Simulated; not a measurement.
# ZrAu₂: distorted cells

The calculation used DFT PBE, scalar-relativistic, plane waves, PAW.

Settings: cutoff 420 eV, Γ-centred mesh 16×16×16 on the computed 3-atom cell, Gaussian smearing of 0.10 eV; no spin polarisation.

Reference cell:

```
Zr Au
1.0
    -1.78522    1.78522    4.41547
     1.78522   -1.78522    4.41547
     1.78522    1.78522   -4.41547
Zr Au
1 2
Direct
  0.00000 0.00000 0.00000
  0.66832 0.66832 0.00000
  0.33168 0.33168 0.00000
```

Each variant moves atoms of this cell by the vectors given, if any (Å), and then applies a symmetric strain (tensor components, Cartesian axes). The reference cell isn't relaxed at this level. Energies are per atom at zero smearing, counted from the lowest variant. Pressure is positive in compression.

1. strain (xx yy zz yz xz xy, %) 7.87 7.87 -1.13 0.00 0.00 0.00; moves: Au2 (0.000, 0.000, 0.073); Au3 (0.000, 0.000, -0.073)
2. strain (xx yy zz yz xz xy, %) -0.24 -0.24 -6.24 0.00 0.00 0.00; moves: Au2 (0.000, 0.000, -0.122); Au3 (0.000, 0.000, 0.122)
3. strain (xx yy zz yz xz xy, %) -4.33 -4.33 1.67 0.00 0.00 0.00; moves: Au2 (0.000, 0.000, 0.073); Au3 (0.000, 0.000, -0.073)
4. strain (xx yy zz yz xz xy, %) 3.79 3.79 6.79 0.00 0.00 0.00; moves: Au2 (0.000, 0.000, 0.306); Au3 (0.000, 0.000, -0.306)
5. strain (xx yy zz yz xz xy, %) -3.77 -3.77 -2.27 0.00 0.00 0.00; moves: Au2 (0.000, 0.000, -0.073); Au3 (0.000, 0.000, 0.073)

```
variant  ΔE (meV/atom) P (GPa) largest force (eV/Å) gap on mesh (eV) space group
      1           46.4   -11.44                  0.82                 0       I4/mmm
      2           88.6    20.64                  2.85                 0       I4/mmm
      3            0.0    16.13                  0.96                 0       I4/mmm
      4          229.4    -7.59                  1.86                 0       I4/mmm
      5              ?        ?                     ?                 ?            ?
```

Question: Give the withheld rows.

Answer:
| variant | ΔE (meV/atom) | P (GPa) | largest force (eV/Å) | gap on mesh (eV) | space group |
| --- | --- | --- | --- | --- | --- |
| 5 | 56.7 | 23.72 | 1.47 | 0 | I4/mmm |

Spin-orbit coupling is left out, which matters for the bands of heavy elements.

Run times: 5 timed runs behind this (PBE single point; inputs of 3 atoms) needed 12 to 18 s of wall time each (median 14 s), on one thread (processor not recorded). The program was a development build.
